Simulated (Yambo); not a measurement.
# BaO (Fm-3m) in Yambo: further runs

Aim: see how the results for BaO move with the level of theory and the settings. Levels: PBEsol, PBE. Tasks: optical spectrum by the Bethe-Salpeter equation, optical spectrum.

Program: Yambo 5.3.0. These are calculated values, not measurements. Logs are shortened: lines on timing, memory, paths and dates and some standing lists are left out, and cuts for length are marked.

**1. The structure**

The structure is cubic, space group Fm-3m (No. 225). The conventional cell has a = 5.500 Å, b = 5.500 Å, c = 5.500 Å, α = 90.00°, β = 90.00°, γ = 90.00°. Ba (site symmetry m-3m) has 6 O at 2.75 Å as nearest neighbours. O (site symmetry m-3m) is surrounded by 6 Ba at 2.75 Å.

**2. Optical spectrum by the Bethe-Salpeter equation, PBEsol**

Contents of bse5.in:

```
optics
bse
bss
rim_cut
em1s
RandQpts= 1000000
RandGvec= 50 RL
Chimod= "HARTREE"
% BndsRnXs
 1 | 33 |
%
NGsBlkXs= 3 Ry
% LongDrXs
 1 | 0 | 0 |
%
BSKmod= "SEX"
BSEmod= "retarded"
BSSmod= "h"
% BSEQptR
 1 | 1 |
%
% BSEBands
 6 | 11 |
%
BSENGexx= 20 Ry
BSENGBlk= 3 Ry
% BEnRange
 0 | 20 | eV
%
% BDmRange
 0.1 | 0.1 | eV
%
BEnSteps= 200
% BLongDir
 1 | 0 | 0 |
%
BSEprop= "abs"
BSHayTrs= -0.02
```

Contents of scf.in:

```
&CONTROL
  calculation = 'scf'
  prefix = 'pwscf'
  outdir = './tmp'
  pseudo_dir = './pseudo'
/
&SYSTEM
  ibrav = 0
  nat = 2
  ntyp = 2
  ecutwfc = 84
  nbnd = 14
  occupations = 'smearing'
  smearing = 'fd'
  degauss = 0.00367493
  force_symmorphic = .true.
/
&ELECTRONS
  conv_thr = 4d-10
  electron_maxstep = 120
  mixing_beta = 0.5
/
ATOMIC_SPECIES
Ba   137.3270 Ba.upf
O     15.9990 O.upf
CELL_PARAMETERS angstrom
   0.0000000000    2.7500000000    2.7500000000
   2.7500000000    0.0000000000    2.7500000000
   2.7500000000    2.7500000000    0.0000000000
ATOMIC_POSITIONS crystal
Ba     0.0000000000    0.0000000000    0.0000000000
O      0.5000000000    0.5000000000    0.5000000000
K_POINTS automatic
10 10 10 0 0 0
```

Contents of nscf.in:

```
&CONTROL
  calculation = 'nscf'
  prefix = 'pwscf'
  outdir = './tmp'
  pseudo_dir = './pseudo'
/
&SYSTEM
  ibrav = 0
  nat = 2
  ntyp = 2
  ecutwfc = 84
  nbnd = 38
  occupations = 'fixed'
  force_symmorphic = .true.
/
&ELECTRONS
  conv_thr = 1d-08
  diago_full_acc = .true.
  diago_thr_init = 1d-06
/
ATOMIC_SPECIES
Ba   137.3270 Ba.upf
O     15.9990 O.upf
CELL_PARAMETERS angstrom
   0.0000000000    2.7500000000    2.7500000000
   2.7500000000    0.0000000000    2.7500000000
   2.7500000000    2.7500000000    0.0000000000
ATOMIC_POSITIONS crystal
Ba     0.0000000000    0.0000000000    0.0000000000
O      0.5000000000    0.5000000000    0.5000000000
K_POINTS automatic
10 10 10 0 0 0
```

Potentials or basis: PseudoDojo 0.4.1 SR PBEsol standard.

Command:

```console
> OMP_NUM_THREADS=1 pw.x -in scf.in > scf.out
> OMP_NUM_THREADS=1 pw.x -in nscf.in > nscf.out
> cd tmp/pwscf.save; p2y; mv SAVE ../..; cd ../..
> OMP_NUM_THREADS=1 yambo
> mkdir -p bse5; ln -s $PWD/bse4/ndb.RIM bse5/
> OMP_NUM_THREADS=1 yambo -F bse5.in -J bse5 -C bse5_out
```

Yambo's report:

```text
[... sections 02.01 to 02.04 as in the set-up run ...]

  [02.05] Energies & Occupations
  ==============================

  [X] === General ===
  [X] Electronic Temperature                        :  0.000000  0.000000 [eV K]
  [X] Bosonic    Temperature                        :  0.000000  0.000000 [eV K]
  [X] Finite Temperature mode                       : no
  [X] El. density                                   :  0.38467E+24 [cm-3]
  [X] Fermi Level                                   :  8.795011 [eV]

  [X] === Gaps and Widths ===
  [X] Conduction Band Min                           :  1.831003 [eV]
  [X] Valence Band Max                              :  0.000000 [eV]
  [X] Filled Bands                                  :   8
  [X] Empty Bands                                   :    9   38
  [X] Direct Gap                                    :  1.831003 [eV]
  [X] Direct Gap localized at k                     :  31
  [X] Indirect Gap                                  :  1.831003 [eV]
  [X] Indirect Gap between kpts                     :  31  31
  [X] Last valence band width                       :  1.591576 [eV]
  [X] 1st conduction band width                     :  3.113376 [eV]

 [03] Transferred momenta grid and indexing
 ==========================================

 [BZ sampling] Q-grid is User defined and/or read from the database

 IBZ Q-points                                      :   47
 BZ  Q-points                                      :  1000

 K/Q-points units:
 rlu = crystal or reduced units; cc = cartesian coordinates; iku = interal k-units

 Q [ 1]         [rlu]:  0.000000  0.000000  0.000000
 Q [ 2]         [rlu]:  0.11201E-17  0.11201E-17  0.10000
 Q [ 3]         [rlu]: -0.15942E-18 -0.15942E-18  0.20000
 Q [ 4]         [rlu]:  0.57600E-17  0.57600E-17  0.30000
 Q [ 5]         [rlu]: -0.88773E-17 -0.88773E-17  0.40000
 Q [ 6]         [rlu]: -0.32009E-17 -0.32009E-17 -0.50000
 Q [ 7]         [rlu]:  0.74001E-17  0.10000      0.10000
 Q [ 8]         [rlu]: -0.79708E-19  0.10000      0.20000
 Q [ 9]         [rlu]: -0.15942E-18  0.10000      0.30000
 Q [10]         [rlu]:  0.57600E-17  0.10000      0.40000
 Q [11]         [rlu]: -0.51181E-17  0.10000      0.50000
 Q [12]         [rlu]: -0.32009E-17  0.10000     -0.40000
 Q [13]         [rlu]:  0.88773E-17  0.10000     -0.30000
 Q [14]         [rlu]: -0.57600E-17  0.10000     -0.20000
 Q [15]         [rlu]:  0.15942E-18  0.10000     -0.10000
[... 30 lines left out ...]
 Q [46]         [rlu]:  0.200000  0.400000 -0.300000
 Q [47]         [rlu]:  0.200000 -0.500000 -0.300000

  [03.01] X + BSE indexes
  =======================

   [03.01.01] Sigma indexes
   ========================

   [WR./SAVE//ndb.kindx]-----------------------------------------------------------
    Fragmentation                                    : no
    Polarization last K ( bz)                        :  1000
    Polarization last K (ibz)                        :   47
    QP states                                        :    1   47
    X grid is uniform                                : yes
    Grids (string)                                   :  X B S
    Grids (int-vector)                               :  1  1  0  1

 [04] Coloumb potential Random Integration (RIM)
 ===============================================

 Summary of Coulomb integrals for non-metallic bands |Q|[au] RIM/Bare

 Q [1] 0.100000E-4 0.995870 * Q [2] 0.104708 1.064378
 Q [7] 0.120906 1.062849 * Q [15] 0.170987 1.025826
 Q [8] 0.200500 1.018699 * Q [3] 0.209416 1.016443
 Q [16] 0.241812 1.012926 * Q [14] 0.263509 1.010601
 Q [32] 0.270354 1.010058 * Q [9] 0.296158 1.008230
 Q [17] 0.314123 1.007395 * Q [4] 0.314123 1.007314
[... 15 lines left out ...]
 Q [43] 0.604531 1.002016 * Q [44] 0.616503 1.002091
 Q [46] 0.625331 1.001910 * Q [30] 0.628247 1.001792
 Q [47] 0.651099 1.001890

 [WARNING] [Xs] User bands 1-33 break level degeneracy

 [WARNING] [BS] User bands 6-11 break level degeneracy

 [05] Dipoles
 ============

  [05.01] Setup: observables and procedures
  =========================================

  [WF-Oscillators/G space/Transverse up loader] Normalization (few states)  min/max  :  0.45927E-16   1.0000

  [WR./bse5//ndb.dipoles]---------------------------------------------------------
   Brillouin Zone Q/K grids (IBZ/BZ)                :    47  1000    47  1000
   RL vectors                                       :   4645 [WF]
   Fragmentation                                    : yes
   Electronic Temperature                           :  0.000000 [K]
   Bosonic    Temperature                           :  0.000000 [K]
   DIP band range                                   :    1   33
   DIP band range limits                            :   8   9
   DIP e/h energy range                             : -1.000000 -1.000000 [eV]
   RL vectors in the sum                            :   4645
   [r,Vnl] included                                 : yes
   Bands ordered                                    : yes
   Direct v evaluation                              : no
   Approach used                                    : G-space v
   Dipoles computed                                 : R V P [G-space]
   Wavefunctions                                    : Perdew, Burke & Ernzerhof SOL(X)+Perdew, Burke & Ernzerhof SOL(C)

  [WARNING] [r,Vnl^pseudo] included in position and velocity dipoles.

  [WARNING] In case H contains other non local terms, these are neglected

 [06] Static Dielectric Matrix
 =============================

 [WR./bse5//ndb.em1s]------------------------------------------------------------
  Brillouin Zone Q/K grids (IBZ/BZ)                :    47  1000    47  1000
  RL vectors                                       :   4645 [WF]
  Coulomb cutoff potential                         : none
  Fragmentation                                    : yes
  Electronic Temperature                           :  0.000000 [K]
  Bosonic    Temperature                           :  0.000000 [K]
  Static diel. fun.  energies                      : Perdew, Burke & Ernzerhof SOL(X)+Perdew, Burke & Ernzerhof SOL(C)
  wavefunctions                                    : Perdew, Burke & Ernzerhof SOL(X)+Perdew, Burke & Ernzerhof SOL(C)
  Global Gauge                                     : length
  X matrix size                                    :   51
  X band range                                     :    1   33
  X e/h energy range                               : -1.000000 -1.000000 [eV]
  X Time ordering                                  : T
  X Hxc Kernel                                     : HARTREE
  X Drude frequency                                :  0.000000  0.000000
  X poles                                          :  100.0000 [o/o]
  RL vectors in the sum                            :   4645
  [r,Vnl] included                                 : yes
  Field direction                                  :  0.100000E-4   0.00000      0.00000
  BZ energy Double Grid                            : no
  BZ energy DbGd points                            : 0
  BZ Q point size factor                           : -1.000000
  X Optical Averaged directions                    : none
 [X-CG] R(p) Tot o/o(of R):    7942  200000     100
 [WR./bse5//ndb.em1s_fragment_1]-------------------------------------------------
  Current Q-pt index                               :  1
  X energy range                                   :  0.000000  0.000000 eV
  X damping range                                  :  0.001000  0.001000 eV
  Number of frequencies                            :  1
 [X-CG] R(p) Tot o/o(of R):   32277  200000     100
 [WR./bse5//ndb.em1s_fragment_2]-------------------------------------------------
  Current Q-pt index                               :  2
  X energy range                                   :  0.000000  0.000000 eV
  X damping range                                  :  0.001000  0.001000 eV
  Number of frequencies                            :  1
 [X-CG] R(p) Tot o/o(of R):   32192  200000     100
 [X-CG] R(p) Tot o/o(of R):   32132  200000     100
 [X-CG] R(p) Tot o/o(of R):   31994  200000     100
 [X-CG] R(p) Tot o/o(of R):   17688  200000     100
 [X-CG] R(p) Tot o/o(of R):   27602  200000     100
 [X-CG] R(p) Tot o/o(of R):   56899  200000     100
[... 37 lines left out ...]
 [X-CG] R(p) Tot o/o(of R):   53275  200000     100
 [X-CG] R(p) Tot o/o(of R):   39257  200000     100

 [07] Bethe Salpeter Equation driver
 ===================================

  [07.01] Bethe Salpeter Equation @q1
  ===================================

   [07.01.01] Transition pre-analysis @q1
   ======================================

   [07.01.02] Transition Groups build-up @q1
   =========================================

   [BSK] Transition groups (total):   47
   [BSK] Size (resonant):   9000
   [BSK]         (total):   9000
   [BSK] N. of matrices :  1

   [07.01.03] Loading Dipoles @q1
   ==============================

   [07.01.04] Independent Particles properties @q1
   ===============================================

   [07.01.05] BSE Kernel @q1 (Resonant CORRRELATION EXCHANGE)
   ==========================================================

   [BSE] Exchange components :   459
   [BSE] Correlation components :    51   331

    [07.01.05.01] Screened interaction header I/O
    =============================================

    [07.01.05.02] Main kernel loop
    ==============================

    [WR./bse5//ndb.BS_Q1_CPU_0]-----------------------------------------------------
     Brillouin Zone Q/K grids (IBZ/BZ)                :    47  1000    47  1000
     RL vectors                                       :   4645 [WF]
     Coulomb cutoff potential                         : none
     Parallel CPUs
     Parallel Roles
     Fragmentation                                    : no
     BS kernel          wavefunctions                 : Perdew, Burke & Ernzerhof SOL(X)+Perdew, Burke & Ernzerhof SOL(C)
     Static diel. fun.  energies                      : Perdew, Burke & Ernzerhof SOL(X)+Perdew, Burke & Ernzerhof SOL(C)
     wavefunctions                                    : Perdew, Burke & Ernzerhof SOL(X)+Perdew, Burke & Ernzerhof SOL(C)
     [K] Identifier                                   :  2655
     [K] Dimension                                    :   9000
     [K] Bands                                        :   6  11
     [K] Exchange                                     : yes [res]
     [K] Correlation                                  : yes [res]
     [K] Kernel`s coupling                            : no
     [K] Exchange                                     : no [cpl]
     [K] Correlation                                  : no [cpl]
     [K] W interaction is bare                        : no
     [K] ALDA kernel in R-space                       : no
     [K] RL vectors                                   :   459 [exchange]
     [K] RL vectors                                   :   51 [correlation]
     [K] E/h energy range                             : -1.000000 -1.000000 [eV]
     [K] Coupling range                               :  100.0000  100.0000 [o/o]
     [W] Interaction is diagonal                      : no
     [W] Matrix size                                  :   51
     [W] Bands                                        :    1   33
     [W] e/h energy range                             : -1.000000 -1.000000 [eV]
     [W] Poles                                        :  100.0000 [o/o]
     [W] RL vectors in the sum                        :   4645
     [W] [r,Vnl] included                             : yes
     [W] Field direction                              :  0.100000E-4   0.00000      0.00000
     [W] Coulomb Cutoff                               : none
     [W] Hxc Kernel                                   : HARTREE
     [RIM] RL components                              :   51 [col]
     [RIM] Random points                              :  1000000 [col]
     [SOC] Perturbative SOC                           : no
     [K] Kernel long-range exchange                   : BAR

    [07.01.05.03] Wave-Function Phases
    ==================================

    [BSE] WF phases found       :  81.87057 [o/o]

   [07.01.06] BSE solver(s) @q1
   ============================

   [07.01.07] Haydock Solver in the optics basis @q1 using the hermitian scheme
   ============================================================================

   Accuracy (requested)      : -0.020000 [o/o]
   Accuracy (reached)        :  0.014326 [o/o]
   Iterations                :   68
```

Run time: 39 min. Hardware: 1 thread of Arm Neoverse V2, shared host; peak memory 0.99 GiB.

Results:

```yaml
Band_gap_on_the_k_mesh_mean-field_level: 1.83 eV, direct
Absorption_peak: 5.63 eV
```

Dielectric function (along the field direction of the input):
| energy (eV) | real part | imaginary part |
| --- | --- | --- |
| 0.30 | 3.47 | 0.02 |
| 0.80 | 3.63 | 0.05 |
| 1.31 | 4.12 | 0.19 |
| 1.81 | 3.59 | 2.10 |
| 2.31 | 3.15 | 0.88 |
| 2.81 | 3.26 | 0.86 |
| 3.32 | 3.45 | 1.73 |
| 3.82 | 4.44 | 2.50 |
| 4.32 | 2.55 | 1.85 |
| 4.82 | 2.98 | 4.45 |
| 5.33 | 3.56 | 5.13 |
| 5.83 | -0.23 | 4.79 |
| 6.33 | -0.34 | 2.22 |
| 6.83 | -0.94 | 2.49 |
| 7.34 | -0.92 | 1.25 |
| 7.84 | -0.91 | 1.07 |
| 8.34 | -0.75 | 0.60 |
| 8.84 | -0.58 | 0.31 |
| 9.35 | -0.19 | 0.07 |
| 9.85 | 0.05 | 0.04 |
| 10.35 | 0.21 | 0.03 |
| 10.85 | 0.32 | 0.02 |
| 11.36 | 0.41 | 0.02 |
| 11.86 | 0.48 | 0.01 |
| 12.36 | 0.53 | 0.01 |
| 12.86 | 0.58 | 0.01 |
| 13.37 | 0.62 | 0.01 |
| 13.87 | 0.65 | 0.01 |
| 14.37 | 0.68 | 0.01 |
| 14.87 | 0.71 | 0.00 |
| 15.38 | 0.73 | 0.00 |
| 15.88 | 0.75 | 0.00 |
| 16.38 | 0.77 | 0.00 |
| 16.88 | 0.78 | 0.00 |
| 17.39 | 0.80 | 0.00 |
| 17.89 | 0.81 | 0.00 |
| 18.39 | 0.82 | 0.00 |
| 18.89 | 0.83 | 0.00 |
| 19.40 | 0.84 | 0.00 |
| 20.00 | 0.85 | 0.00 |

Caveat: this release of the barium file is off; the transitions start from uncorrected Kohn-Sham levels, so peaks lie too low; exciton energies and binding change strongly with the k mesh and aren't converged on this one; spin-orbit coupling is left out, which moves the levels of the heavy elements; the mesh is thin for optics, so peaks and dielectric constants aren't converged.

(Part 1 of 3 ends here.)
